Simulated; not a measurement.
An input for the program (ZnNi):

input.yaml

```yaml
crystal:
  lattice:
    - [2.9083, 0.0, 0.0]
    - [0.0, 2.9083, 0.0]
    - [0.0, 0.0, 2.9083]
  atoms:
    - { symbol: Zn, position: [0.5, 0.5, 0.5] }
    - { symbol: Ni, position: [0.0, 0.0, 0.0], spin: 1.0 }
kpoints:
  mp_grid: { grid: [9, 9, 9] }
scf:
  occupations: { method: fermi_dirac, width: 0.1 }
  mixing: { algorithm: anderson, beta: 0.005, ndim: 1 }
  max_iter: 50
hamiltonian:
  xc: r2scan
  dispersion: d3bjatm
  pseudopotentials: { kind: all_electron, datasets: crystal }
magnetization:
  spin_polarized: true
  magnetic_field: 1000
output:
  forces: true
  stress: true
  eigenvalues: true
```

Potentials or basis: all-electron PAW datasets made for the crystal.

Launch:

```console
$ dft run input.yaml --threads 2 --pin off --max-ram 6144MiB --backend cpu --events-out ev --progress --plain --runs-dir out
```

**Question.** Does this run start?

**Answer.** The run stopped without a result. It printed:

Output:

```text
Error: hamiltonian.pseudopotentials.datasets: crystal, beside a feature not held to (magnetization.magnetic_field: <not 0>) — the datasets of this kind: all_electron run are made for its crystal, and no such run has been held to what stands beside, or a reason given rules it out; change each as told or leave it out, or set another kind (and leave the keys of all_electron out)
```

Timing: a run of the calculation behind this (2 atoms in its input) lasted 0.46 s of wall time on 2 threads of Intel Xeon 6975P-C (Granite Rapids), with a peak memory of 0.15 GiB. The host was shared, and the program was a development build.
